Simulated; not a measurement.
# SnS2 (Berndtite-2T) (P-3m1) in the unnamed code: convergence with n extra bands

Aim: find how far n extra bands must go before the results for SnS2 (Berndtite-2T) settle, at PBEsol. This setting moves, with any that are tied to it; all else stays.

All numbers are computed with the unnamed code; they aren't measurements. Logs are shortened: lines on timing, memory, paths and dates and some standing lists are left out, and cuts for length are marked.

## Step 1: Starting point

Symmetry: P-3m1, No. 164, trigonal system. The conventional cell has a = 3.639 Å, b = 3.639 Å, c = 5.868 Å, α = 90.00°, β = 90.00°, γ = 120.00°. Around Sn (site symmetry -3m) lie 6 S at 2.56 Å. Around S (site symmetry 3m) lie 3 Sn at 2.56 Å.

## Step 2: With n extra bands 1

Contents of input.yaml:

```yaml
crystal:
  lattice:
    - [3.639, 0.0, 0.0]
    - [-1.8195, 3.1514664444, 0.0]
    - [0.0, 0.0, 5.868]
  atoms:
    - { symbol: Sn, position: [0.0, 0.0, 0.0] }
    - { symbol: S, position: [0.6666666667, 0.3333333333, 0.75] }
    - { symbol: S, position: [0.3333333333, 0.6666666667, 0.25] }
hamiltonian:
  xc: pbesol
  pseudopotentials: { kind: paw, source: jth, xc_functional: pbe }
kpoints:
  mp_grid: { grid: [7, 7, 4] }
scf:
  occupations: { method: gaussian, width: 0.1 }
  n_extra_bands: 1
output:
  forces: true
  stress: true
  eigenvalues: true
```

Potentials or basis: JTH PAW.

Command:

```sh
$ dft run input.yaml --threads 2 --pin off --max-ram 5632MiB --backend cpu --events-out ev --progress --plain --runs-dir out
```

Output:

```text
Warning: the checks of this Sn dataset prove no rule for summing its radial tables, as where they were carried onto another mesh than they were made on, and Gregory's rule is taken, under which a leading mesh point left out moves its sums only by what lay on the interval it spanned. That does not make them correct, and they differ from Quantum ESPRESSO's on this file; a re-export a fraction of a mesh step off can move them. hamiltonian.pseudopotentials.radial_quadrature: simpson_from_first_knot sums it by `pw.x`'s rule; on a PAW file no value gives `pw.x`'s numbers. What more to know: hamiltonian.pseudopotentials.radial_quadrature, in the input reference
Warning: the checks of this S dataset prove no rule for summing its radial tables, as where they were carried onto another mesh than they were made on, and Gregory's rule is taken, under which a leading mesh point left out moves its sums only by what lay on the interval it spanned. That does not make them correct, and they differ from Quantum ESPRESSO's on this file; a re-export a fraction of a mesh step off can move them. hamiltonian.pseudopotentials.radial_quadrature: simpson_from_first_knot sums it by `pw.x`'s rule; on a PAW file no value gives `pw.x`'s numbers. What more to know: hamiltonian.pseudopotentials.radial_quadrature, in the input reference
Warning: RAYON_NUM_THREADS=2 ignored (pool sized by the plan → 2); use --threads N
scf.n_extra_bands = 1 over 13 filled bands (N_el = 26.0): the run solves 14 bands
Engine: dft, aarch64-unknown-linux-gnu
Pseudopotentials: kind: paw
Pseudopotential: Sn, paw, valence charge 14, recommended cutoff 6600 eV (normal), Sn.paw
Pseudopotential: S, paw, valence charge 6, recommended cutoff 780 eV (normal), S.paw
Functional definition: PBEsol
  exchange = pbesol_x
  correlation = pbesol_c
Crystal: 3 atoms, lattice volume = 67.295 Å³
Basis set: ecut = 6600 eV, 81881 PW (Γ), exchange–correlation on 200×200×320 points (8 copies of the dense FFT grid, shifted against one another)
Bands: 14, of which v1, the nominal top of the filled ones, is band 13 counted from 1 (12 counted from 0)
Symmetry: 12 space group operations
Space group: P-3m1 (ITA 164), of the structure as read, at distance tolerance 4.1e-5 Å
k-points: 28 of 196
Non-local potential: Sn, projectors of the file, l = 0: 2, l = 1: 2, l = 2: 2
Non-local potential: S, projectors of the file, l = 0: 2, l = 1: 2
PAW form: soft (Blöchl's): semilocal exchange-correlation on the pseudo side does not see the compensation charge
PAW frozen core: Sn, regenerated for the run's functional, and the local potential with it (the file was generated under x = pbe(κ = 0.804, μ = 0.2195149727645171), c = pbe(β = 0.06672455060314922))
PAW frozen core: S, regenerated for the run's functional, and the local potential with it (the file was generated under x = pbe(κ = 0.804, μ = 0.2195149727645171), c = pbe(β = 0.06672455060314922))
PAW one-centre angular grid: Sn, 590 points (default); XC on 96 Gauss nodes
PAW one-centre angular grid: S, 110 points (default); XC on 64 Gauss nodes
Initial density: superposition of atomic densities (chi_scale 0.1, normalization cell, long waves kept (reshape's long-wave potential 0.08 eV rms))
Initial wavefunctions: pseudopotential atomic-orbital guess
Functional: x = pbesol(κ = 0.804, μ = 0.12345679012345678), c = pbesol(β = 0.046)
SCF iter   1: F=—  HF=-7711.670598 eV  |F-HF|=—  |Δ(HF+E_count)|=         —  Δρ=5.91e-2  dr2=1.72e0  ethr=3.10e-3  ⟨swp⟩=8.6  Hψ=3152  notcnv=0
preconditioner: auto → Resta (q_TF=auto, 2.328 Å⁻¹)  ε∞=3.7  [insulator: Δε(μ)=1.275 eV  Ē_g=13.947 eV  σ=0.100 eV  W_gap=1.00  n_scr=22 (ndim 8)  ℏωp=23.1 eV  f_vac=0.009  D(μ)=0.00/eV (n_scr^D=0)  ε∞_Penn≈3.7]
SCF iter   2: F=—  HF=-7711.227060 eV  |F-HF|=—  |Δ(HF+E_count)|=   4.44e-1  Δρ=2.85e-2  dr2=2.63e-1  ethr=3.10e-3  ⟨swp⟩=3.8  Hψ=1023  notcnv=0
SCF iter   3: F=—  HF=-7711.141161 eV  |F-HF|=—  |Δ(HF+E_count)|=   8.59e-2  Δρ=5.73e-3  dr2=1.17e-2  ethr=1.01e-3  ⟨swp⟩=2.8  Hψ=681  notcnv=0
SCF iter   4: F=—  HF=-7711.142034 eV  |F-HF|=—  |Δ(HF+E_count)|=   8.73e-4  Δρ=1.23e-3  dr2=9.94e-4  ethr=4.48e-5  ⟨swp⟩=2.8  Hψ=672  notcnv=0
SCF iter   5: F=—  HF=-7711.142276 eV  |F-HF|=—  |Δ(HF+E_count)|=   2.42e-4  Δρ=3.17e-4  dr2=6.95e-5  ethr=3.82e-6  ⟨swp⟩=2.4  Hψ=723  notcnv=0
SCF iter   6: F=—  HF=-7711.142341 eV  |F-HF|=—  |Δ(HF+E_count)|=   6.53e-5  Δρ=7.21e-5  dr2=5.72e-6  ethr=2.67e-7  ⟨swp⟩=2.5  Hψ=725  notcnv=0
SCF iter   7: F=—  HF=-7711.142350 eV  |F-HF|=—  |Δ(HF+E_count)|=   9.05e-6  Δρ=2.57e-5  dr2=3.61e-7  ethr=2.20e-8  ⟨swp⟩=2.1  Hψ=635  notcnv=0
SCF iter   8: F=-7711.142351 eV  HF=-7711.142351 eV  |F-HF|=2.31e-8  |Δ(HF+E_count)|=   7.00e-7  Δρ=3.58e-6  dr2=1.33e-8  ethr=3.85e-10  ⟨swp⟩=9.8  Hψ=2709  notcnv=0
SCF 1 converged in 8 iterations: F = -7711.142351 eV  dr2 = 1.33e-8
SCF converged after 8 iterations
Free energy (F): -7711.142351 eV
Harris-Foulkes:  -7711.142351 eV  (|F-HF|=2.31e-8)
Internal energy: -7711.142351 eV  (E = F + TS)
E sigma→0 (E₀):  -7711.142351 eV
Fermi energy:    7.116453 eV
--- Per-component energies (eV) ---
  E_band       = -121.435266
  E_kinetic    = 562.379049
  E_local      = -2549.534255  (includes V_loc(G=0)·N_el)
  E_nonlocal   = 839.442731
  E_hartree    = 971.243225
  E_xc         = -383.483555
  E_vxc        = -329.014220  (∫ρ·V_xc dr)
  E_paw        = -5551.939811  (= ΣΔE_a)
  E_vpaw       = -587.195968  (= ΣTr[D̂ρ^β])
  E_aug_tail   = -0.000004  (compensation charges beyond the density's cutoff)
  E_ewald      = -1599.657904
  E_core_change = 0.408173  (= ΣΔE_core)
  E_smearing   = -0.000000  (= −TS)
  E_closure    = 0.000000  (closes the sum)
  Σ components = -7711.142351   (vs F -7711.142351, Δ=0.00e0)
--- Forces (eV/Å), atoms counted from 1 ---
  atom   1  Sn     0.00000000     0.00000000     0.00000000
  atom   2  S      0.00000000    -0.00000000    -0.09385892
  atom   3  S      0.00000000     0.00000000     0.09385892
  max |Σ_I F_I| component: 4.93e-32 eV/Å
--- Stress (GPa, compression-positive) ---
        1.154773       0.000000       0.000000
        0.000000       1.154773      -0.000000
        0.000000      -0.000000       1.210154
  P = ⅓ Tr σ = 1.1732 GPa (11.732 kbar)
--- Band table (eV; the first three rows and the last of 28) ---
  k-point 0: bands = ["-14.4537", "-14.4537", "-14.4138", "-14.3827", "-14.3827", "-7.4710", "-5.3475", "0.7126", "5.7742", "5.7742", "6.0727", "6.0727", "6.4381", "8.3049"]
  k-point 1: bands = ["-14.4537", "-14.4537", "-14.4137", "-14.3827", "-14.3827", "-7.3903", "-5.5361", "1.1921", "5.3956", "5.7227", "5.7227", "6.1510", "6.1510", "9.0272"]
  k-point 2: bands = ["-14.4537", "-14.4537", "-14.4136", "-14.3827", "-14.3827", "-7.2952", "-5.7314", "1.8364", "4.4355", "5.6855", "5.6855", "6.2155", "6.2155", "9.5083"]
  k-point 27: bands = ["-14.4958", "-14.4578", "-14.3955", "-14.3776", "-14.3543", "-5.1698", "-4.7668", "-0.6583", "2.0702", "2.4722", "3.1607", "5.9364", "6.1041", "9.3620"]
```

Wall time 42 s (2 threads of Arm Neoverse V2, shared host); peak memory 3.2 GiB.

What came out:

```yaml
Free_energy: -7711.1424 eV
Pressure: 1.2 GPa
Largest_force: 0.094 eV/Å
Band_gap_on_the_k_mesh: 1.37 eV, indirect (least direct gap 1.83 eV)
```

## Step 3: With n extra bands 2

Changes to input.yaml since step 2:

```diff
@@ -16,3 +16,3 @@
   occupations: { method: gaussian, width: 0.1 }
-  n_extra_bands: 1
+  n_extra_bands: 2
 output:
```

Potentials or basis: JTH PAW.

Command:

```sh
$ dft run input.yaml --threads 2 --pin off --max-ram 5632MiB --backend cpu --events-out ev --progress --plain --runs-dir out
```

Run time: 47 s. Hardware: 2 threads of Arm Neoverse V2, shared host; peak memory 3.2 GiB.

Results:

```yaml
Free_energy: -7711.1424 eV
Pressure: 1.2 GPa
Largest_force: 0.094 eV/Å
Band_gap_on_the_k_mesh: 1.37 eV, indirect (least direct gap 1.83 eV)
```

## Step 4: With n extra bands 4

Changes to input.yaml since step 3:

```diff
@@ -16,3 +16,3 @@
   occupations: { method: gaussian, width: 0.1 }
-  n_extra_bands: 2
+  n_extra_bands: 4
 output:
```

Command:

```sh
$ dft run input.yaml --threads 2 --pin off --max-ram 5632MiB --backend cpu --events-out ev --progress --plain --runs-dir out
```

Run time: 46 s. Hardware: 2 threads of Arm Neoverse V2, shared host; peak memory 3.3 GiB.

Results:

* Free energy: -7711.1424 eV
* Pressure: 1.2 GPa
* Largest force: 0.094 eV/Å
* Band gap on the k mesh: 1.37 eV, indirect (least direct gap 1.83 eV)

## Step 5: With n extra bands 8

Changes to input.yaml since step 4:

```diff
@@ -16,3 +16,3 @@
   occupations: { method: gaussian, width: 0.1 }
-  n_extra_bands: 4
+  n_extra_bands: 8
 output:
```

Command:

```sh
$ dft run input.yaml --threads 2 --pin off --max-ram 5632MiB --backend cpu --events-out ev --progress --plain --runs-dir out
```

Wall time 70 s (2 threads of Arm Neoverse V2, shared host); peak memory 3.6 GiB.

Results (log left out):

```
Free energy            : -7711.1424 eV
Pressure               : 1.2 GPa
Largest force          : 0.094 eV/Å
Band gap on the k mesh : 1.37 eV, indirect (least direct gap 1.83 eV)
```

## Step 6: With n extra bands 16

Changes to input.yaml since step 5:

```diff
@@ -16,3 +16,3 @@
   occupations: { method: gaussian, width: 0.1 }
-  n_extra_bands: 8
+  n_extra_bands: 16
 output:
```

Potentials or basis: JTH PAW.

Command:

```sh
$ dft run input.yaml --threads 2 --pin off --max-ram 5632MiB --backend cpu --events-out ev --progress --plain --runs-dir out
```

It took 70 s on 2 threads of Arm Neoverse V2, shared host; peak memory 4.2 GiB.

Results (log left out):

```
Free energy            : -7711.1424 eV
Pressure               : 1.2 GPa
Largest force          : 0.094 eV/Å
Band gap on the k mesh : 1.37 eV, indirect (least direct gap 1.83 eV)
```

## Step 7: With n extra bands 32

Changes to input.yaml since step 6:

```diff
@@ -16,3 +16,3 @@
   occupations: { method: gaussian, width: 0.1 }
-  n_extra_bands: 16
+  n_extra_bands: 32
 output:
```

Command:

```sh
$ dft run input.yaml --threads 2 --pin off --max-ram 5632MiB --backend cpu --events-out ev --progress --plain --runs-dir out
```

It took 94 s on 2 threads of Arm Neoverse V2, shared host; peak memory 4.7 GiB.

Results (log left out):

```
Free energy            : -7711.1424 eV
Pressure               : 1.2 GPa
Largest force          : 0.094 eV/Å
Band gap on the k mesh : 1.37 eV, indirect (least direct gap 1.83 eV)
```

## Step 8: Result

```csv
n extra bands,"energy less the tightest run, at zero smearing (meV/atom)",SCF cycles,CPU time (s),peak memory (GiB)
1,0.00,8,84,3.2
2,0.00,8,94,3.2
4,0.00,8,90,3.3
8,0.00,8,140,3.6
16,0.00,7,140,4.2
32,0.00,7,190,4.7
```

Against the tightest run, the energy stays within 1 meV/atom from 1 on. The tightest run that finished is the yardstick and may itself not be fully converged.

Caveats: odd divisions of the mesh miss points on the zone boundary, where band edges often lie, so the gap on the mesh can be too wide; spin-orbit coupling is left out, which moves the levels of the heavy elements; this functional lacks dispersion, which binds the layers, so the pressure and a relaxed spacing across them are unreliable.
